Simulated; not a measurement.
**HfV₂**

Computed with an electronic-structure code (plane waves, PAW, 420 eV cutoff): PBE, scalar-relativistic, collinear spin, Γ-centred 8×8×8 mesh, 0.05 eV Gaussian smearing. The datasets are the program's generated set soft_2.

```
Hf V
1.0
     0.00000    3.65944    3.65944
     3.65944    0.00000    3.65944
     3.65944    3.65944    0.00000
Hf V
2 4
Direct
  0.50000 0.50000 0.50000
  0.75000 0.75000 0.75000
  0.12500 0.12500 0.12500
  0.62500 0.12500 0.12500
  0.12500 0.12500 0.62500
  0.12500 0.62500 0.12500
```

The chain of runs began from a cell as deposited in COD, expanded in volume.

Magnetic state: ferromagnetic, site spin moments V 0.15 μB.

The run above is the reference. The same cell was run again with other input settings; several of them aren't fit for production, so the rows show the settings' effect and aren't properties of the material.

| keys changed | outcome | ΔE (meV/atom) | P (GPa) | gap on the mesh (eV) | cell moment (μB) | largest force component (eV/Å) | SCF iterations | rough core-seconds | new warnings |
| --- | --- | --- | --- | --- | --- | --- | --- | --- | --- |
| none (reference) | converged | 0.0 | 0.0 | metal | 1.01 | 0.000 | – | – | – |
| kpoints.mp_grid.grid: [8, 8, 8] → [10, 10, 10]; scf.n_extra_bands: 32; hamiltonian.xc: "pbe" → "rpbe" | converged | – | 3.8 | metal | 1.27 | 0.000 | 16 | 90 | – |
| scf.initial_density.chi_scale: 0.1; hamiltonian.xc: "pbe" → "lda"; kpoints.mp_grid.grid: [8, 8, 8] → [5, 5, 5] | converged | – | -11.3 | metal | 0.00 | 0.000 | 14 | 17 | seeded moment not kept |
| hamiltonian.xc: "pbe" → "lda"; basis.xc_grid: 4 | converged | – | -11.3 | metal | 0.00 | 0.000 | 19 | 60 | seeded moment not kept |
| scf.convergence.dr2_threshold: 0.0001; basis.xc_grid: 2; scf.lower_state_search: "standard" | converged | 0.0 | 0.0 | metal | 1.01 | 0.000 | 12 | 40 | force scf threshold loose; stress scf threshold loose |

ΔE is the energy with the smearing extrapolated to zero. It is left out where the change alters the Hamiltonian or the spin treatment. The varied runs start from atomic densities (corrected by the program's trained start where that serves), with the default search for lower states unless a row changes it, while the reference went on from a saved state, so a magnet may end in another state whatever the setting.

Task: What happens with these changes: scf.convergence.dr2_threshold: 0.0001; hamiltonian.hubbard: {"sites": [{"species": "Hf", "l": "d", "u_eff": 4.0}], "double_counting": "amf"}?

Result: outcome converged, P (GPa) -0.1, gap on the mesh (eV) metal, cell moment (μB) 0.87, largest force component (eV/Å) 0.000, SCF iterations 19, rough core-seconds 70, new warnings filled band counts differ across k points; force scf threshold loose; stress scf threshold loose.

3 further runs (cut off, refused for memory, with changed atoms or starts, or in doubt) are left out.

Of the reference: Spin–orbit coupling, which matters for such heavy elements, is left out. The run wasn't fully tested for a lower electronic state. So small a moment in a metal hangs on mesh and smearing, and semilocal functionals can overstate it, so the real crystal may have none. Site moments are of spin, integrated over atomic spheres.

Hardware for the timed runs behind this: 4 threads of Arm Neoverse V2. The hosts were shared, and the program was a development build.
